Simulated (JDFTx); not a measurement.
# SnS (Fm-3m) in JDFTx: equation of state

Aim: energy against volume of SnS in PBEsol, for its equilibrium volume and stiffness.

Program: JDFTx 1.7.0 (patched build). These are calculated values, not measurements. Logs are shortened: lines on timing, memory, paths and dates and some standing lists are left out, and cuts for length are marked. The log counts tension as positive stress, the text compression.

### Step 1. The crystal as given

It takes space group Fm-3m (No. 225, cubic). The conventional cell has a = 5.800 Å, b = 5.800 Å, c = 5.800 Å, α = 90.00°, β = 90.00°, γ = 90.00°. Sn (site symmetry m-3m) has 6 S at 2.90 Å as nearest neighbours. S (site symmetry m-3m) is surrounded by 6 Sn at 2.90 Å.

Measurements of this composition are mostly on another form, of space group No. 62.

### Step 2. Equation of state, PBEsol, 22.93 Å³/atom (volume scaled by 0.94)

File SnS.in:

```
lattice \
    0.0000000000     5.3683334368     5.3683334368 \
    5.3683334368     0.0000000000     5.3683334368 \
    5.3683334368     5.3683334368     0.0000000000
coords-type Lattice
ion Sn     0.5000000000     0.5000000000     0.5000000000 1
ion S      0.0000000000     0.0000000000     0.0000000000 1

ion-species pseudo/Sn.upf
ion-species pseudo/S.upf
elec-cutoff 36 288
elec-ex-corr gga-PBEsol
kpoint-folding 8 8 8
elec-smearing Fermi 0.0018374661
elec-n-bands 16
electronic-SCF nIterations 100 energyDiffThreshold 1e-09
electronic-minimize nIterations 30 energyDiffThreshold 1e-7
forces-output-coords Cartesian

dump-name run.$VAR
dump End Ecomponents EigStats BandEigs Kpoints Forces Stress
```

Potentials or basis: PseudoDojo-SR-PBEsol-0.4.1-standard with smoothed tails.

The run is started by

```sh
jdftx -c 1 -i SnS.in -o SnS.out
```

Standard output:

```text
*************** JDFTx 1.7.0 (patched build) ***************

[... 9 lines left out ...]
---------- Initializing the Grid ----------
R =
[            0      5.36833      5.36833  ]
[      5.36833            0      5.36833  ]
[      5.36833      5.36833            0  ]
unit cell volume = 309.42
G =
[  -0.585208   0.585208   0.585208  ]
[   0.585208  -0.585208   0.585208  ]
[   0.585208   0.585208  -0.585208  ]
Minimum fftbox size, Smin = [  60  60  60  ]
Chosen fftbox size, S = [  60  60  60  ]

---------- Initializing tighter grid for wavefunction operations ----------
R =
[            0      5.36833      5.36833  ]
[      5.36833            0      5.36833  ]
[      5.36833      5.36833            0  ]
unit cell volume = 309.42
G =
[  -0.585208   0.585208   0.585208  ]
[   0.585208  -0.585208   0.585208  ]
[   0.585208   0.585208  -0.585208  ]
Minimum fftbox size, Smin = [  44  44  44  ]
Chosen fftbox size, S = [  48  48  48  ]

---------- Exchange Correlation functional ----------
Initalized PBEsol GGA exchange.
Initalized PBEsol GGA correlation.

---------- Setting up pseudopotentials ----------
Width of ionic core gaussian charges (only for fluid interactions / plotting) set to 0

Reading pseudopotential file 'pseudo/Sn.upf':
  'Sn' pseudopotential, 'PBESOL' functional
  Generated using ONCVPSP code by D. R. Hamann
  14 valence electrons, 3 orbitals, 6 projectors, 1001 radial grid points, with lMax = 2
    4D    l: 2   occupation: 10.0   eigenvalue: -0.947846
    5S    l: 0   occupation:  2.0   eigenvalue: -0.389375
    5P    l: 1   occupation:  2.0   eigenvalue: -0.136297
  Core radius for overlap checks: 2.33 bohrs.

Reading pseudopotential file 'pseudo/S.upf':
  'S' pseudopotential, 'PBESOL' functional
  Generated using ONCVPSP code by D. R. Hamann
  6 valence electrons, 2 orbitals, 6 projectors, 1001 radial grid points, with lMax = 2
    3S    l: 0   occupation:  2.0   eigenvalue: -0.631879
    3P    l: 1   occupation:  4.0   eigenvalue: -0.256451
  Core radius for overlap checks: 1.58 bohrs.

Initialized 2 species with 2 total atoms.

Folded 1 k-points by 8x8x8 to 512 k-points.

---------- Setting up k-points, bands, fillings ----------
Reduced to 29 k-points under symmetry.
Computing the number of bands and number of electrons
Calculating initial fillings.
nElectrons:  20.000000   nBands: 16   nStates: 29

----- Setting up reduced wavefunction bases (one per k-point) -----
average nbasis = 3190.631 , ideal nbasis = 3192.245

---------- Setting up ewald sum ----------
Optimum gaussian width for ewald sums = 2.438204 bohr.
Real space sum over 1331 unit cells with max indices [  5  5  5  ]
Reciprocal space sum over 2197 terms with max indices [  6  6  6  ]

---------- Allocating electronic variables ----------
Initializing wave functions:  linear combination of atomic orbitals
Note: number of bands (16) exceeds available atomic orbitals (13)
Sn pseudo-atom occupations:   s ( 2 )  p ( 2 )  d ( 10 )
S pseudo-atom occupations:   s ( 2 )  p ( 4 )
	FillingsUpdate:  mu: +0.400745319  nElectrons: 20.000000
LCAOMinimize: Iter:   0  F: -77.9401579190136289  |grad|_K:  3.337e-03  alpha:  1.000e+00
	FillingsUpdate:  mu: +0.385521113  nElectrons: 20.000000
LCAOMinimize: Iter:   1  F: -77.9588406179573212  |grad|_K:  3.895e-04  alpha:  3.831e-01  linmin: -3.483e-01  cgtest:  9.334e-01
LCAOMinimize: Encountered beta<0, resetting CG.
[... 4 lines of inner loops ...]
LCAOMinimize: Encountered beta<0, resetting CG.
	FillingsUpdate:  mu: +0.384266254  nElectrons: 20.000000
LCAOMinimize: Iter:   4  F: -77.9590745054560728  |grad|_K:  1.593e-07  alpha:  4.120e-01  linmin:  5.748e-04  cgtest: -1.289e-03
LCAOMinimize: Converged (|Delta F|<1.000000e-06 for 2 iters).

-------- Electronic minimization -----------
Will mix electronic density at each iteration.
	FillingsUpdate:  mu: +0.384266254  nElectrons: 20.000000
	FillingsUpdate:  mu: +0.365203766  nElectrons: 20.000000
SCF: Cycle:  0   F: -77.999569393609022   dF: -4.049e-02   |Residual|: 3.853e-02   |deigs|: 1.265e-01
	FillingsUpdate:  mu: +0.361835002  nElectrons: 20.000000
SCF: Cycle:  1   F: -78.002190552118805   dF: -2.621e-03   |Residual|: 1.316e-02   |deigs|: 9.237e-03
	FillingsUpdate:  mu: +0.361272448  nElectrons: 20.000000
SCF: Cycle:  2   F: -78.002313831816977   dF: -1.233e-04   |Residual|: 5.214e-03   |deigs|: 2.128e-03
	FillingsUpdate:  mu: +0.361378505  nElectrons: 20.000000
SCF: Cycle:  3   F: -78.002330591402810   dF: -1.676e-05   |Residual|: 6.703e-04   |deigs|: 9.257e-04
	FillingsUpdate:  mu: +0.361392734  nElectrons: 20.000000
SCF: Cycle:  4   F: -78.002332397236302   dF: -1.806e-06   |Residual|: 2.636e-04   |deigs|: 2.698e-04
	FillingsUpdate:  mu: +0.361442276  nElectrons: 20.000000
SCF: Cycle:  5   F: -78.002333326707898   dF: -9.295e-07   |Residual|: 1.780e-04   |deigs|: 2.524e-04
	FillingsUpdate:  mu: +0.361441244  nElectrons: 20.000000
SCF: Cycle:  6   F: -78.002333461938221   dF: -1.352e-07   |Residual|: 1.206e-04   |deigs|: 1.378e-04
	FillingsUpdate:  mu: +0.361437914  nElectrons: 20.000000
SCF: Cycle:  7   F: -78.002333566245710   dF: -1.043e-07   |Residual|: 4.112e-05   |deigs|: 2.517e-04
	FillingsUpdate:  mu: +0.361438443  nElectrons: 20.000000
SCF: Cycle:  8   F: -78.002333577095897   dF: -1.085e-08   |Residual|: 3.043e-05   |deigs|: 1.025e-04
	FillingsUpdate:  mu: +0.361439528  nElectrons: 20.000000
SCF: Cycle:  9   F: -78.002333584555799   dF: -7.460e-09   |Residual|: 1.428e-05   |deigs|: 1.514e-04
	FillingsUpdate:  mu: +0.361439837  nElectrons: 20.000000
SCF: Cycle: 10   F: -78.002333586079800   dF: -1.524e-09   |Residual|: 2.925e-06   |deigs|: 1.047e-04
	FillingsUpdate:  mu: +0.361439817  nElectrons: 20.000000
SCF: Cycle: 11   F: -78.002333586737620   dF: -6.578e-10   |Residual|: 1.312e-06   |deigs|: 1.169e-04
	FillingsUpdate:  mu: +0.361439934  nElectrons: 20.000000
SCF: Cycle: 12   F: -78.002333586891979   dF: -1.544e-10   |Residual|: 5.655e-06   |deigs|: 1.550e-04
SCF: Converged (|Delta E|<1.000000e-09 for 2 iters).

Setting wave functions to eigenvectors of Hamiltonian

# Stress tensor in Cartesian coordinates [Eh/a0^3]:
[ -7.01444e-05            0            0  ]
[            0 -7.01444e-05            0  ]
[            0            0 -7.01444e-05  ]

# Ionic positions in lattice coordinates:
ion Sn   0.500000000000000   0.500000000000000   0.500000000000000 1
ion S   0.000000000000000   0.000000000000000   0.000000000000000 1

# Forces in Cartesian coordinates:
force Sn  -0.000000000000000   0.000000000000000  -0.000000000000000 1
force S  -0.000000000000000   0.000000000000000  -0.000000000000000 1

# Energy components:
   Eewald =      -58.0609951173201324
       EH =       19.1647075955093484
     Eloc =      -55.9442196696623100
      Enl =      -20.6742226226308681
      Exc =      -24.9678285149096659
 Exc_core =       11.6773362530518288
       KE =       50.8028899203023556
-------------------------------------
     Etot =      -78.0023321556594169
       TS =        0.0000014312325675
-------------------------------------
        F =      -78.0023335868919787

IonicMinimize: Iter:   0  F: -78.002333586891979  |grad|_K:  1.666e-41
IonicMinimize: Converged (|grad|_K<1.000000e-04).

#--- Lowdin population analysis ---
# oxidation-state Sn +0.368
# oxidation-state S -0.302

Dumping 'run.eigStats' ...
	eMin: -0.440415 at state 20 ( [ +0.000000 +0.500000 +0.500000 ] spin 0 )
	HOMO: +0.348696 at state 4 ( [ +0.000000 +0.000000 +0.500000 ] spin 0 )
	mu  : +0.361440
	LUMO: +0.375539 at state 9 ( [ +0.000000 +0.125000 -0.375000 ] spin 0 )
	eMax: +0.825898 at state 20 ( [ +0.000000 +0.500000 +0.500000 ] spin 0 )
	HOMO-LUMO gap: +0.026843
	Optical gap  : +0.030014 at state 9 ( [ +0.000000 +0.125000 -0.375000 ] spin 0 )
Done!
[note: mu as printed may lie anywhere between the filled and the empty levels]
```

Wall time 39 s (1 thread of AMD EPYC 9R45 (Zen 5), shared host); peak memory 0.14 GiB.

What came out:

```yaml
Free_energy: -2122.5516 eV
Pressure: 2.1 GPa
Band_gap_on_the_k_mesh: 0.73 eV, indirect (least direct gap 0.82 eV)
Loewdin_charges: Sn +0.37; S -0.30 e
```

Caveat: spin-orbit coupling is left out, which moves the levels of the heavy elements.

### Step 3. Equation of state, PBEsol, 23.41 Å³/atom (volume scaled by 0.96)

SnS.in, as its differences from that of step 2:

```diff
@@ -1,5 +1,5 @@
 lattice \
-    0.0000000000     5.3683334368     5.3683334368 \
-    5.3683334368     0.0000000000     5.3683334368 \
-    5.3683334368     5.3683334368     0.0000000000
+    0.0000000000     5.4061398474     5.4061398474 \
+    5.4061398474     0.0000000000     5.4061398474 \
+    5.4061398474     5.4061398474     0.0000000000
 coords-type Lattice
```

Potentials or basis: PseudoDojo-SR-PBEsol-0.4.1-standard with smoothed tails.

The run is started by

```sh
jdftx -c 1 -i SnS.in -o SnS.out
```

It took 41 s on 1 thread of AMD EPYC 9R45 (Zen 5), shared host; peak memory 0.14 GiB.

The run converged. Its results:

* Free energy: -2122.5599 eV
* Pressure: 0.7 GPa
* Band gap on the k mesh: 0.71 eV, indirect (least direct gap 0.84 eV)
* Loewdin charges: Sn +0.38; S -0.31 e

Caveat: spin-orbit coupling is left out, which moves the levels of the heavy elements.

### Step 4. Equation of state, PBEsol, 23.90 Å³/atom (volume scaled by 0.98)

SnS.in, as its differences from that of step 3:

```diff
@@ -1,5 +1,5 @@
 lattice \
-    0.0000000000     5.4061398474     5.4061398474 \
-    5.4061398474     0.0000000000     5.4061398474 \
-    5.4061398474     5.4061398474     0.0000000000
+    0.0000000000     5.4434247487     5.4434247487 \
+    5.4434247487     0.0000000000     5.4434247487 \
+    5.4434247487     5.4434247487     0.0000000000
 coords-type Lattice
```

The run is started by

```sh
jdftx -c 1 -i SnS.in -o SnS.out
```

It took 43 s on 1 thread of AMD EPYC 9R45 (Zen 5), shared host; peak memory 0.14 GiB.

It converged, with:

```
Free energy            : -2122.5601 eV
Pressure               : -0.6 GPa
Band gap on the k mesh : 0.68 eV, indirect (least direct gap 0.81 eV)
Loewdin charges        : Sn +0.39; S -0.33 e
```

Caveat: spin-orbit coupling is left out, which moves the levels of the heavy elements.

### Step 5. Equation of state, PBEsol, 24.39 Å³/atom

SnS.in, as its differences from that of step 4:

```diff
@@ -1,5 +1,5 @@
 lattice \
-    0.0000000000     5.4434247487     5.4434247487 \
-    5.4434247487     0.0000000000     5.4434247487 \
-    5.4434247487     5.4434247487     0.0000000000
+    0.0000000000     5.4802057614     5.4802057614 \
+    5.4802057614     0.0000000000     5.4802057614 \
+    5.4802057614     5.4802057614     0.0000000000
 coords-type Lattice
```

The run is started by

```sh
jdftx -c 1 -i SnS.in -o SnS.out
```

It took 42 s on 1 thread of AMD EPYC 9R45 (Zen 5), shared host; peak memory 0.14 GiB.

It converged, with:

| Item | Value |
| --- | --- |
| Free energy | -2122.5529 eV |
| Pressure | -1.8 GPa |
| Band gap on the k mesh | 0.66 eV, indirect (least direct gap 0.71 eV) |
| Loewdin charges | Sn +0.40; S -0.34 e |

Caveat: spin-orbit coupling is left out, which moves the levels of the heavy elements.

### Step 6. Equation of state, PBEsol, 24.88 Å³/atom (volume scaled by 1.02)

SnS.in, as its differences from that of step 5:

```diff
@@ -1,5 +1,5 @@
 lattice \
-    0.0000000000     5.4802057614     5.4802057614 \
-    5.4802057614     0.0000000000     5.4802057614 \
-    5.4802057614     5.4802057614     0.0000000000
+    0.0000000000     5.5164995725     5.5164995725 \
+    5.5164995725     0.0000000000     5.5164995725 \
+    5.5164995725     5.5164995725     0.0000000000
 coords-type Lattice
```

Potentials or basis: PseudoDojo-SR-PBEsol-0.4.1-standard with smoothed tails.

The run is started by

```sh
jdftx -c 1 -i SnS.in -o SnS.out
```

Wall time 43 s (1 thread of AMD EPYC 9R45 (Zen 5), shared host); peak memory 0.14 GiB.

It converged, with:

| Quantity | Value |
| --- | --- |
| Free energy | -2122.5391 eV |
| Pressure | -2.8 GPa |
| Band gap on the k mesh | 0.62 eV, direct |
| Loewdin charges | Sn +0.41; S -0.35 e |

Caveat: spin-orbit coupling is left out, which moves the levels of the heavy elements.

### Step 7. Equation of state, PBEsol, 25.36 Å³/atom (volume scaled by 1.04)

SnS.in, as its differences from that of step 6:

```diff
@@ -1,5 +1,5 @@
 lattice \
-    0.0000000000     5.5164995725     5.5164995725 \
-    5.5164995725     0.0000000000     5.5164995725 \
-    5.5164995725     5.5164995725     0.0000000000
+    0.0000000000     5.5523220021     5.5523220021 \
+    5.5523220021     0.0000000000     5.5523220021 \
+    5.5523220021     5.5523220021     0.0000000000
 coords-type Lattice
```

The run is started by

```sh
jdftx -c 1 -i SnS.in -o SnS.out
```

Run time: 43 s. Hardware: 1 thread of AMD EPYC 9R45 (Zen 5), shared host; peak memory 0.14 GiB.

The run converged. Its results:

```
Free energy            : -2122.5193 eV
Pressure               : -3.7 GPa
Band gap on the k mesh : 0.53 eV, direct
Loewdin charges        : Sn +0.41; S -0.36 e
```

Caveat: spin-orbit coupling is left out, which moves the levels of the heavy elements.

(Continued in part 2 of 2.)
